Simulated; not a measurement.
# Sr2HN: a line through an energy map

The task here is to estimate one member of a computed series from the others.

Computed with an electronic-structure code (DFT PBE, scalar-relativistic, plane waves, PAW, unless a step's input says otherwise).

1 further run of the same task is left out (set aside as unsound or not needed).

### The structure to begin with

The structure is trigonal, space group R-3m (No. 166). The conventional cell has a = 3.819 Å, b = 3.819 Å, c = 19.040 Å, α = 90.00°, β = 90.00°, γ = 120.00°. Sr (site symmetry 3m) has 3 N at 2.59 Å and 3 H at 2.85 Å as nearest neighbours. H (site symmetry -3m) is surrounded by 6 Sr at 2.85 Å. Around N (site symmetry -3m) lie 6 Sr at 2.59 Å.

As a file:

```
Sr H N
1.0
     1.90940    1.10239    6.34682
    -1.90940    1.10239    6.34682
     0.00000   -2.20478    6.34682
Sr H N
2 1 1
Cartesian
  0.0000 0.0000 14.5003
  0.0000 0.0000 4.5401
  0.0000 0.0000 0.0000
  0.0000 0.0000 9.5202
```

It goes back to an entry of the Materials Project, which need not be the stable form.

It is the result of an earlier relaxation at this level (volume 20.04 Å³/atom; gap on the mesh: 1.91 eV).

### What is varied

The energy is mapped over two homogeneous strains (x along [1 0 0], y along [1 2 0], z along [0 0 1] of the conventional cell).

The axes are (1) strain +e along x and -e along y: 5 values from −15.0 %; (2) strain +e along z and -e/2 along x and y: 5 values from −15.0 %.

Nothing else is relaxed (fractional coordinates fixed). Energies count from the relaxed crystal. Points are written as (first, second).

The first run:

Input file input.yaml:

```yaml
crystal:
  lattice:
    - [2.3390102895, 1.0197111051, 5.3947948417]
    - [-2.3390102895, 1.0197111051, 5.3947948417]
    - [0.0, -2.0394222102, 5.3947948417]
  atoms:
    - { symbol: Sr, position: [0.7615542329, 0.7615542329, 0.7615542329] }
    - { symbol: Sr, position: [0.2384457671, 0.2384457671, 0.2384457671] }
    - { symbol: H, position: [0.0, 0.0, 0.0] }
    - { symbol: "N", position: [0.5, 0.5, 0.5] }
basis:
  ecutwfc: 520.0
kpoints:
  mp_grid: { grid: [9, 9, 9] }
hamiltonian:
  xc: pbe
scf:
  occupations: { method: gaussian, width: 0.05 }
output:
  forces: true
  stress: true
  eigenvalues: true
```

Started as:

```
$ dft run input.yaml --threads 1 --pin off --max-ram 2048MiB --backend cpu --events-out ev --progress --plain --runs-dir out
```

Steps of the session up to this table: Grid point (15.0 %, −15.0 %); The run at (15.0 %, −7.5 %); The run at (15.0 %, 0.0 %); Point (15.0 %, 7.5 %); Grid point (15.0 %, 15.0 %).

One table of the session follows, with a row left open; its other results are not shown here.

```
strain +e along z and -e/2 along x and y (%)  energy (meV/atom)  slope (meV/atom per %)  pressure (GPa)  band gap on the k-mesh (eV)  largest force on an atom (eV/Å)
                                       −15.0                296                   −12.0            2.79                         1.34                             1.03
                                        −7.5                218                    −8.0            3.02                         1.38                             0.85
                                         0.0                  ?                       ?               ?                            ?                                ?
                                         7.5                232                    12.0            2.88                         0.89                             0.62
                                        15.0                374                    26.1            2.95                         0.11                             1.02
```

Q: Estimate the row for strain +e along z and -e/2 along x and y (%) = 0.0 from the others.

Worked estimate for «energy (meV/atom)». A straight line through the neighbours (−7.5, 218) and (7.5, 232) gives 218 + (232 − 218) × (0.0 − −7.5) / (7.5 − −7.5) = 225; a parabola fitted to 4 rows on both sides gives 188.

As computed: energy (meV/atom): 188; slope (meV/atom per %): 0.4; pressure (GPa): 3.00; band gap on the k-mesh (eV): 1.28; largest force on an atom (eV/Å): 0.60. In «energy (meV/atom)» the line misses by +37 and the parabola by +0.

Energies count from the relaxed crystal. Slopes come from the forces (and the stress, where the cell changes), not from differences of energies.

Along the line the energy is lowest at 0.0 %, 188 meV/atom from the zero. A fit to energies and slopes at the lowest point and its two neighbours puts the minimum at −0.30 %, with a curvature of about 1.3 meV/atom per %². Divided by the reference volume, that is a stiffness of about 110 GPa for this pattern of strain, with the ions clamped. The well is lopsided: two grid steps out, the energy rises by 109 meV/atom towards smaller values and 187 meV/atom towards larger ones. The highest point computed, at 15.0 %, lies 187 meV/atom above the lowest. This is one cut through a surface in two coordinates; the map's lowest point lies off it. The gap on the mesh closes on part of the grid.

To keep in mind: These are semilocal Kohn-Sham gaps, which aren't the measured quantity.

Run times: 7 timed runs behind this (inputs of 4 atoms) took 17 s to 7.4 min of wall time each (median 20 s), on one thread of Intel Xeon Platinum 8259CL (Skylake/Cascade Lake). For example: PBE single point (5 runs), 17 to 26 s each; PBE cell relaxation, 59 s. The times give a sense of scale, and aren't a controlled comparison. The hosts were shared, so the times are rough. The program was a development build.
